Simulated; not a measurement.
Recipe of this trial structure of Sr₂ZrO₄: random cell by space group and Wyckoff sites (P6/mmm, No. 191). The dimensions are guesses.

Space group P6/mmm (No. 191). a = 4.941 Å, b = 4.941 Å, c = 6.048 Å, α = 90.00°, β = 90.00°, γ = 120.00°
```json
{"atom": "Sr", "site": "2d", "symmetry": "-6m2", "x": "0.3333", "y": "0.6667", "z": "0.5000"}
{"atom": "Zr", "site": "1a", "symmetry": "6/mmm", "x": "0.0000", "y": "0.0000", "z": "0.0000"}
{"atom": "O", "site": "4h", "symmetry": "3m.", "x": "0.3333", "y": "0.6667", "z": "0.1217"}
```

Level of theory: DFT PBE, scalar-relativistic, plane waves, PAW. Cutoff 420 eV, Gaussian smearing, Γ-centred meshes. Cell and atoms relax first on a coarse mesh and then on a finer one. In between, the cell is made exact in the group found at 0.06 Å. In metals the finer mesh still leaves noise of several meV/atom or more. The steps can't lower the symmetry of their start. Collinear spin is switched on along the way, since trial moments persisted in a coarse test.

A guess keeps its type if space group and coordination stay and the shape of the cell changes little (axis ratios within about 15 %, angles within 6°); the volume may change.

Question: Does this structure survive the relaxation?

Answer: It keeps its type. The symmetry stays P6/mmm (No. 191). The volume per atom shrinks by 1.1 %, from 18.3 to 18.1 Å³. The shortest distance goes from 1.47 Å (O–O) to 1.41 Å (O–O). The ratio c/a of the conventional cell changes by a factor of 0.97. Counting neighbours within 15 % of an atom's shortest distance, the start has O 1, Sr 2, Zr 12 and the end O 1, Sr 2, Zr 12.

The zero of energy is the elements' standard structures at the same level (O₂ as a molecule); no fitted shifts are applied.

Question: At what energy does it end?

Answer: −0.19 eV/atom.

The last run used collinear spin, a 12×12×6 mesh (in the run's order of axes) for its 7-atom cell and Gaussian smearing of 0.10 eV. The magnetic state reached may not be the lowest. Symmetry constrained the relaxation, so the result can be a saddle point. Another cell of Sr2ZrO4 relaxed alike but without spin, in I4/mmm (a Materials Project cell), lies 2.91 eV/atom lower, so this cell isn't the stable form at this level.

Wall times with 7 atoms in the input, where recorded: PBE single point (2 runs), 6.9 to 25 s each; PBE cell relaxation (3 runs), 34 s to 7.4 min each. They ran on one thread of Arm Neoverse V1. Launch command: `dft run input.yaml --threads 1 --pin off --max-ram 2560MiB --backend cpu --events-out ev --progress --plain --runs-dir out`. Each time covers all that its run computed. The hosts were shared with other jobs. The program was a development build.
